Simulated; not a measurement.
**From the elastic tensor of BPO$_{4}$ to moduli and sound speeds**

Level of theory: DFT PBEsol, scalar-relativistic, plane waves, PAW. Settings: 420 eV plane-wave cutoff, Γ-centred 8×8×8 mesh, fixed occupations. No spin polarisation.

Symmetry: I-4, No. 82, tetragonal system. The conventional cell has a = 4.379 Å, b = 4.379 Å, c = 6.667 Å, α = 90.00°, β = 90.00°, γ = 90.00°. B (site symmetry -4) has 4 O at 1.47 Å as nearest neighbours. P (site symmetry -4) is surrounded by 4 O at 1.54 Å. Around O (site symmetry 1) lie 1 B at 1.47 Å and 1 P at 1.54 Å.

Relaxed-ion constants (GPa, on the Cartesian axes of the calculation):
```
145.2 -37.9  43.6   0.0   0.0   0.0
-37.9 145.2  43.6   0.0   0.0   0.0
 43.6  43.6 159.8   0.0   0.0   0.0
  0.0   0.0   0.0  62.5   0.1   0.0
  0.0   0.0   0.0  -0.1  62.5   0.0
  0.0   0.0   0.0   0.0   0.0  56.5
```

Density 2.749 g/cm³; 6 atoms in 63.91 Å³.

The values that follow are for a polycrystal of randomly turned grains, by Hill's mean where one number stands.

With S = C⁻¹: B_V = (C11+C22+C33+2(C12+C13+C23))/9, G_V = (C11+C22+C33−C12−C13−C23+3(C44+C55+C66))/15, 1/B_R = S11+S22+S33+2(S12+S13+S23), 15/G_R = 4(S11+S22+S33−S12−S13−S23)+3(S44+S55+S66); Hill is their mean. Then v_l = √((B+4G/3)/ρ), v_t = √(G/ρ), v_m = [(2/v_t³+1/v_l³)/3]^(−1/3) and Θ = (ħ/k_B)·v_m·(6π²n/V)^(1/3) for n atoms in the volume V; E = 9BG/(3B+G), ν = (3B−2G)/(2(3B+G)) and A^U = 5G_V/G_R + B_V/B_R − 6.

```json
{"Bulk modulus, Voigt / Reuss / Hill": "61.0 / 52.8 / 56.9 GPa", "Shear modulus, Voigt / Reuss / Hill": "63.0 / 56.8 / 59.9 GPa", "Young's modulus": "133 GPa", "Poisson ratio": "0.110", "Pugh ratio B/G": "0.95", "Universal anisotropy index": "0.70", "Longitudinal and transverse sound speeds": "7055 and 4669 m/s", "Debye temperature from the mean sound speed": "691 K"}
```

Cost: 1 run of about 25 core-minutes, on Arm Neoverse V2 (shared hosts).